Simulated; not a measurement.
This session for an equation of state with a fit of ZnCdSe2, space group P3m1 with the program, Python API holds a mistake.

Notebook, run cell by cell (the value of a cell's last expression is shown):

**Cell 1**
```python
import dft as az
import numpy as np
from scipy.optimize import curve_fit

config = {
    'tolerance': 1e-09,
    'max_iterations': 75,
    'xc': 'pbesol',
    'smearing': 'fixed',
    'ecut': 510,
    'beta': 0.001,
    'kgrid': (6, 6, 4),
}
```

**Cell 2**
```python
vectors0 = np.array([
    [4.22496852, 0.0, 0.0],
    [-2.11248426, 3.65893006, 0.0],
    [0.0, 0.0, 6.925334],
])
sites = [
    ('Zn', (0.0, 0.0, 0.000126)),
    ('Cd', (2 / 3, 1 / 3, 0.497138)),
    ('Se', (2 / 3, 1 / 3, 0.10854)),
    ('Se', (0.0, 0.0, 0.642196)),
]
```

**Cell 3**
```python
def build(cell):
    crystal = az.Crystal(lattice=az.Lattice.of(cell))
    for symbol, position in sites:
        crystal = crystal.atom(symbol, position)
    return crystal

def vinet(v, e0, v0, b0, b1):
    eta = (v / v0) ** (1 / 3)
    return e0 + 2 * b0 * v0 / (b1 - 1) ** 2 * (2 - (5 + 3 * b1 * (eta - 1) - 3 * eta) * np.exp(-1.5 * (b1 - 1) * (eta - 1)))
```

**Cell 4**
```python
volumes, energies, pressures = [], [], []
for scale in np.linspace(0.88, 1.12, 7):
    cell = vectors0 * scale ** (1 / 3)
    job = (
        build(cell).calculation()
        .scf(tolerance=config['tolerance'], max_iterations=config['max_iterations'])
        .functional(config['xc'])
        .occupations(config['smearing'])
        .pseudopotentials('paw')
        .basis(config['ecut'])
        .mixing('anderson', beta=config['beta'], ndim=1)
        .kpoints(*config['kgrid'])
        .stress()
    )
    data = job.run(threads=1, backend='cpu').report
    volumes.append(abs(np.linalg.det(cell)) / len(sites))
    energies.append(data['free_energy_ev'] / len(sites))
    pressures.append(np.trace(data['stress_gpa']) / 3)
    print(f'V = {volumes[-1]:8.4f} A^3/atom  F = {energies[-1]:.5f} eV/atom  P = {pressures[-1]:8.3f} GPa')

guess = (min(energies), volumes[int(np.argmin(energies))], 0.5, 4.5)
(e0, v0, b0, b1), _ = curve_fit(vinet, np.array(volumes), np.array(energies), p0=guess, maxfev=20000)
print(f'Vinet fit: V0 = {v0:.4f} A^3/atom, B0 = {160.21766 * b0:.1f} GPa, B1 = {b1:.2f}')
print('largest residual', round(1000 * float(np.abs(vinet(np.array(volumes), e0, v0, b0, b1) - energies).max()), 3), 'meV/atom')
```
Output:
```text
DeckWarning: output.stress: scf.convergence.dr2_threshold = 1e-9 eV is looser than the 4e-10 eV advised for a printed stress (1e-10 eV for each atom of the cell: 4). What an SCF threshold leaves in a stress goes as its square root, and in the free energy as the threshold itself, and one threshold admits the most on a small cell: of the crystals measured, under no hybrid functional and no lock of the moments, on runs that ended without the residual-converged pass, on stresses that held no estimate of that error, the worst erred by over 100 MPa in a component at 1e-7 eV an atom and by under 5 at 1e-10. Set scf.convergence.dr2_threshold to 4e-10 eV or tighter. The threshold is an SCF's pass mark: one that does not reach it within its budget of iterations ends unconverged, or closes short of it on a stop that the run arms, and scf.convergence.dr2_threshold's page says what that costs each kind of run
Traceback (most recent call last):
  File "<cell 4>", line 15, in <module>
    data = job.run(threads=1, backend='cpu').report
           ~~~~~~~^^^^^^^^^^^^^^^^^^^^^^^^^^
  ...
dft.NonConvergedError: did not converge after 75 iterations: dr2 = 1.45e-2 (threshold 1.00e-9), under the density mixer `anderson`; at k-index 0, counted from 0 in this SCF's own list of k-points, the highest band that the last eigensolve's fill by count filled, 8.323657 eV, and the lowest that it left empty, 9.184354 eV, lay 8.607e-1 eV apart, the closest at any k-point: where those lie closer than the levels still move from one iteration to the next, and no symmetry of the run holds them equal, such a fill need not settle, and opposed starting moments at zero total moment, or else a narrow smearing, may settle it (`scf.occupations.method`, Limitations, in the input reference); raise `scf.max_iter`, which need not help a stalled SCF, or adjust the mixing (`scf.mixing`) or, under a smearing, its width (`scf.occupations.width`, in either direction: another width is another result); this SCF holds its density and magnetisation to the symmetry operations that it keeps, and cannot end on a state that breaks one of them: if the state sought breaks one, re-run with `crystal.symmetry.detect: false`, without `crystal.symmetry.time_reversal: true`, on a non-collinear deck whose state [...]
```

What is wrong, and how is it mended?

The fault: the mixing step is far too small. Mended:

```diff
--- before
+++ after
@@
     'ecut': 510,
-    'beta': 0.001,
     'kgrid': (6, 6, 4),
@@
         .basis(config['ecut'])
-        .mixing('anderson', beta=config['beta'], ndim=1)
         .kpoints(*config['kgrid'])
```

Run as a notebook:

```python
import dft as az
import numpy as np
from scipy.optimize import curve_fit

config = {
    'tolerance': 1e-09,
    'max_iterations': 75,
    'xc': 'pbesol',
    'smearing': 'fixed',
    'ecut': 510,
    'kgrid': (6, 6, 4),
}
```

```python
vectors0 = np.array([
    [4.22496852, 0.0, 0.0],
    [-2.11248426, 3.65893006, 0.0],
    [0.0, 0.0, 6.925334],
])
sites = [
    ('Zn', (0.0, 0.0, 0.000126)),
    ('Cd', (2 / 3, 1 / 3, 0.497138)),
    ('Se', (2 / 3, 1 / 3, 0.10854)),
    ('Se', (0.0, 0.0, 0.642196)),
]
```

```python
def build(cell):
    crystal = az.Crystal(lattice=az.Lattice.of(cell))
    for symbol, position in sites:
        crystal = crystal.atom(symbol, position)
    return crystal

def vinet(v, e0, v0, b0, b1):
    eta = (v / v0) ** (1 / 3)
    return e0 + 2 * b0 * v0 / (b1 - 1) ** 2 * (2 - (5 + 3 * b1 * (eta - 1) - 3 * eta) * np.exp(-1.5 * (b1 - 1) * (eta - 1)))
```

```python
volumes, energies, pressures = [], [], []
for scale in np.linspace(0.88, 1.12, 7):
    cell = vectors0 * scale ** (1 / 3)
    job = (
        build(cell).calculation()
        .scf(tolerance=config['tolerance'], max_iterations=config['max_iterations'])
        .functional(config['xc'])
        .occupations(config['smearing'])
        .pseudopotentials('paw')
        .basis(config['ecut'])
        .kpoints(*config['kgrid'])
        .stress()
    )
    data = job.run(threads=1, backend='cpu').report
    volumes.append(abs(np.linalg.det(cell)) / len(sites))
    energies.append(data['free_energy_ev'] / len(sites))
    pressures.append(np.trace(data['stress_gpa']) / 3)
    print(f'V = {volumes[-1]:8.4f} A^3/atom  F = {energies[-1]:.5f} eV/atom  P = {pressures[-1]:8.3f} GPa')

guess = (min(energies), volumes[int(np.argmin(energies))], 0.5, 4.5)
(e0, v0, b0, b1), _ = curve_fit(vinet, np.array(volumes), np.array(energies), p0=guess, maxfev=20000)
print(f'Vinet fit: V0 = {v0:.4f} A^3/atom, B0 = {160.21766 * b0:.1f} GPa, B1 = {b1:.2f}')
print('largest residual', round(1000 * float(np.abs(vinet(np.array(volumes), e0, v0, b0, b1) - energies).max()), 3), 'meV/atom')
```

    DeckWarning: output.stress: scf.convergence.dr2_threshold = 1e-9 eV is looser than the 4e-10 eV advised for a printed stress (1e-10 eV for each atom of the cell: 4). What an SCF threshold leaves in a stress goes as its square root, and in the free energy as the threshold itself, and one threshold admits the most on a [...]
    V =  23.5527 A^3/atom  F = -5578.91571 eV/atom  P =    4.569 GPa
    V =  24.6233 A^3/atom  F = -5578.93530 eV/atom  P =    1.419 GPa
    V =  25.6939 A^3/atom  F = -5578.93616 eV/atom  P =   -1.061 GPa
    V =  26.7644 A^3/atom  F = -5578.92229 eV/atom  P =   -3.014 GPa
    V =  27.8350 A^3/atom  F = -5578.89681 eV/atom  P =   -4.551 GPa
    V =  28.9056 A^3/atom  F = -5578.86221 eV/atom  P =   -5.755 GPa
    V =  29.9762 A^3/atom  F = -5578.82049 eV/atom  P =   -6.693 GPa
    Vinet fit: V0 = 25.2060 A^3/atom, B0 = 57.6 GPa, B1 = 4.53
    largest residual 0.017 meV/atom

Caveats:
- Total energies depend on the potentials; only differences at equal settings carry meaning.
- Shape and fractional positions are held along the curve, so the bulk modulus is an upper value where they are free to relax, by a factor of two or more in layered or hydrogen-bonded cells.
- Pressure is positive in compression.
- The structure comes from a database of computed cells and needn't be a stable or known phase.
- Warnings are shown shortened and without file and line.
- The whole script took 100 s on 1 thread of Arm Neoverse V1, on a shared host, peak memory 0.55 GiB.
